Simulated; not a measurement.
MnN: strain energy, fitted

MnN, F-43m, a = 4.202 Å. The structure is a Materials Project entry; whether it is the stable form wasn't checked. The program: PBEsol, PAW, 420 eV, Γ-centred 14×14×10 mesh on 4 atoms, Gaussian smearing 0.10 eV; no spin polarisation. Series: biaxial strain in the a-b plane, c and atoms relaxed; x is the strain in per cent. The axes a, b, c are those of the computed cell (2.972, 2.972, 4.202 Å), along [1 1 0], [-1 1 0], [0 0 1] of the cell named above. y is the free energy over the unstrained cell, V0 = 9.277 Å³/atom.

| x (%) | y (meV/atom) |
| --- | --- |
| -2.0 | ? |
| -1.0 | 1.29 |
| 0.0 | 0.00 |
| 1.0 | 1.34 |
| 2.0 | 5.63 |

Fit y = c2 x² + c3 x³ to the other rows, turn c2 into a modulus, and predict the missing energy.

Least squares on the rows shown. y = 1.323 x² + 0.04159 x³. In eV per unit strain² c2 is 13.23; M is the biaxial modulus (E = M V0 ε²): 13.23 × 160.2 / (9.277) = 228 GPa. At x = -2.0 the fit asked for gives 4.96 meV/atom. The run gave 4.69 meV/atom, so the fit is 0.27 meV/atom too high, 4.8 % of the span of the series, against an rms of 0.02 meV/atom on the fitted rows. The row lies outside the fitted range. With a term in x⁴ added, a fit to the same known rows (none to spare) predicts 5.23 meV/atom, further off still.

1 further run of this set didn't finish or converge.

Wall time of the runs with 4 atoms in the input, where recorded: PBEsol single point, 9.6 s; PBEsol cell relaxation (4 runs), 2.4 to 3.1 min each. They ran on one thread (processor not recorded). This isn't a like-for-like benchmark. The program was a development build.
